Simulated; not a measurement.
Debugging a convergence test of the plane-wave cutoff of EuSn₃, space group Pm-3m (the Python package of the program (0.2.0)).

Script `ecut_eusn3.py`:
```python
"""Convergence of EuSn3 with the plane-wave cutoff."""

import csv

import dft as az

SETTINGS = {
    "filling": "gaussian",
    "xc": "pbesol",
    "k_length": 22,
    "scf_tol": 1e-10,
}

cell = (
    az.Lattice.cubic(4.764414)
    .space_group(221)
    .atom("Eu", [0.0, 0.0, 0.0])
    .atom("Sn", [0.0, 0.5, 0.5])
    .moments(Eu=7)
)

setup = (
    cell.calculation()
    .occupations(SETTINGS["filling"])
    .functional(SETTINGS["xc"])
    .kpoints(length=SETTINGS["k_length"])
    .scf(tolerance=SETTINGS["scf_tol"])
    .spin("collinear")
    .relax()
    .elastic("clamped_ion")
    .forces()
    .stress()
)

rows = []
for value in [250, 325, 400, 475]:
    data = setup.basis(value).run(threads=1).report
    rows.append((value, data["free_energy_ev"] / len(data["lattice"]["sites"]), data["n_iterations"], sum(data["stress_gpa"][i][i] for i in range(3)) / 3, max(abs(f) for row in data["forces_ev_ang"] for f in row), data["magnetization_mub"], data["n_pw"]))

with open("ecut.csv", "w", newline="") as handle:
    writer = csv.writer(handle)
    writer.writerow(["cutoff (eV)", "F/atom (eV)", "iterations", "P (GPa)", "max component (eV/A)", "moment (muB)", "plane waves"])
    writer.writerows([round(v, 5) if isinstance(v, float) else v for v in row] for row in rows)

# the last row is the reference
for row in rows[:-1]:
    shift = 1000 * (row[1] - rows[-1][1])
    print(f"{row[0]}: {shift:+.2f} meV/atom" + ("  (within 5 meV)" if abs(shift) < 5 else ""))
```

Running `python ecut_eusn3.py` prints:
```text
Traceback (most recent call last):
  File "ecut_eusn3.py", line 30, in <module>
    .elastic("clamped_ion")
     ~~~~~~~^^^^^^^^^^^^^^^
  ...
dft.errors.InputError: .elastic: this is already a relax run, and a run has one kind. Branch from the calculation before .relax(…) to get a elastic run with the same settings
```
(Library frames cut from the traceback.)

Find the fault and give the corrected script.

The fault: two kinds of run are asked of one calculation. Mended:

Script `ecut_eusn3.py`:
```python
"""Convergence of EuSn3 with the plane-wave cutoff."""

import csv

import dft as az

SETTINGS = {
    "filling": "gaussian",
    "xc": "pbesol",
    "k_length": 22,
    "scf_tol": 1e-10,
}

cell = (
    az.Lattice.cubic(4.764414)
    .space_group(221)
    .atom("Eu", [0.0, 0.0, 0.0])
    .atom("Sn", [0.0, 0.5, 0.5])
    .moments(Eu=7)
)

setup = (
    cell.calculation()
    .occupations(SETTINGS["filling"])
    .functional(SETTINGS["xc"])
    .kpoints(length=SETTINGS["k_length"])
    .scf(tolerance=SETTINGS["scf_tol"])
    .spin("collinear")
    .forces()
    .stress()
)

rows = []
for value in [250, 325, 400, 475]:
    data = setup.basis(value).run(threads=1).report
    rows.append((value, data["free_energy_ev"] / len(data["lattice"]["sites"]), data["n_iterations"], sum(data["stress_gpa"][i][i] for i in range(3)) / 3, max(abs(f) for row in data["forces_ev_ang"] for f in row), data["magnetization_mub"], data["n_pw"]))

with open("ecut.csv", "w", newline="") as handle:
    writer = csv.writer(handle)
    writer.writerow(["cutoff (eV)", "F/atom (eV)", "iterations", "P (GPa)", "max component (eV/A)", "moment (muB)", "plane waves"])
    writer.writerows([round(v, 5) if isinstance(v, float) else v for v in row] for row in rows)

# the last row is the reference
for row in rows[:-1]:
    shift = 1000 * (row[1] - rows[-1][1])
    print(f"{row[0]}: {shift:+.2f} meV/atom" + ("  (within 5 meV)" if abs(shift) < 5 else ""))
```

After the fix:

`python ecut_eusn3.py` gives:
```text
DeckWarning: basis.ecutwfc = 250 eV is below the records' recommended 420 eV, and the density's cutoff is lower with it unless basis.ecutrho_ratio is high enough to keep the records' density cutoff: compare with a run at a higher cutoff
DeckWarning: basis.ecutwfc = 325 eV is below the records' recommended 420 eV, and the density's cutoff is lower with it unless basis.ecutrho_ratio is high enough to keep the records' density cutoff: compare with a run at a higher cutoff
DeckWarning: basis.ecutwfc = 400 eV is below the records' recommended 420 eV, and the density's cutoff is lower with it unless basis.ecutrho_ratio is high enough to keep the records' density cutoff: compare with a run at a higher cutoff
250: +736.60 meV/atom
325: +12.42 meV/atom
400: +1.74 meV/atom  (within 5 meV)
```
(Warnings from the package without file and line.)

File `ecut.csv` afterwards:
```csv
cutoff (eV),F/atom (eV),iterations,P (GPa),max component (eV/A),moment (muB),plane waves
250,-6628.23841,14,-2.01751,0.0,6.92638,949
325,-6628.96259,15,-2.51404,0.0,6.85305,1419
400,-6628.97327,14,-2.59964,0.0,6.85229,1935
475,-6628.97501,14,-2.60424,0.0,6.85299,2517
```

Notes:
- Open f shells: without a Hubbard U, without spin-orbit coupling; the state reached hangs on the start and needn't be the lowest.
- The mesh is modest for a metal, so energies can be off by several to tens of meV an atom and pressures by half a GPa or more; differences at equal mesh fare better.
- The overall sign of a collinear moment is arbitrary, and semilocal functionals can give small moments to compounds that are paramagnetic.
- Forces vanish by symmetry here and test nothing.
- Pressure is positive in compression.
- This cell is a computed structure, which may not be the phase found in nature.
- Shifts are counted from the last row, which is itself no proven limit.
- Hardware and time: 39 s on 1 thread of Arm Neoverse V1 (shared host), peak memory 0.53 GiB.
